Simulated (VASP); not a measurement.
TiOs: single point with PBE

Crystal: TiOs.

```
CELL_PARAMETERS angstrom
3.08000 0.00000 0.00000
0.00000 3.08000 0.00000
0.00000 0.00000 3.08000
ATOMIC_POSITIONS crystal
Ti 0.50000 0.50000 0.50000
Os 0.06494 0.00000 0.00000
```

The cell isn't the ideal one: atom 2 (Os) moved by [0.2, 0.0, 0.0] A.

```yaml
Program: VASP 6.6.1
Task: single point
Functional: PBE
Potentials_or_basis: VASP PAW PBE potentials, release 64 (Ti_sv, Os)
Cutoff: 520 eV
k_mesh: 13 × 13 × 13
Occupations: fermi-dirac, width 0.03 eV
Spin: no spin polarisation
Dipole_correction: no
Further_INCAR_settings: ALGO = Normal; EDIFF = 1e-06; NBANDS = 17
```

The pressure is 6.8 GPa, the largest force is 1.549 eV/Å and the band gap on the k mesh is none (metal or under the smearing width).

Forces on the atoms (eV/Å):
```
Ti   1.549  0.000  0.000
Os  -1.549  0.000  0.000
```

Stress tensor (GPa, compression positive):
```
5.71 0.00 0.00
0.00 7.35 0.00
0.00 0.00 7.35
```

Levels at points of the mesh, in eV from the Fermi level:
```tsv
k point	band 7	band 8	band 9	band 10	band 11	band 12	band 13	band 14
(0.00, 0.00, 0.00)	-5.26	-1.60	-1.33	-1.33	1.41	1.90	3.38	3.38
```

Run time: 39 s on 1 thread of AMD EPYC 9R45 96-Core Processor (Zen 5), with other jobs on the host, peak memory 0.19 GiB.

Caveat: forces of over 1 eV/Å show positions far from the minimum, so gaps and moduli don't describe the material at rest. Spin-orbit coupling is left out, which matters for the levels of Os.
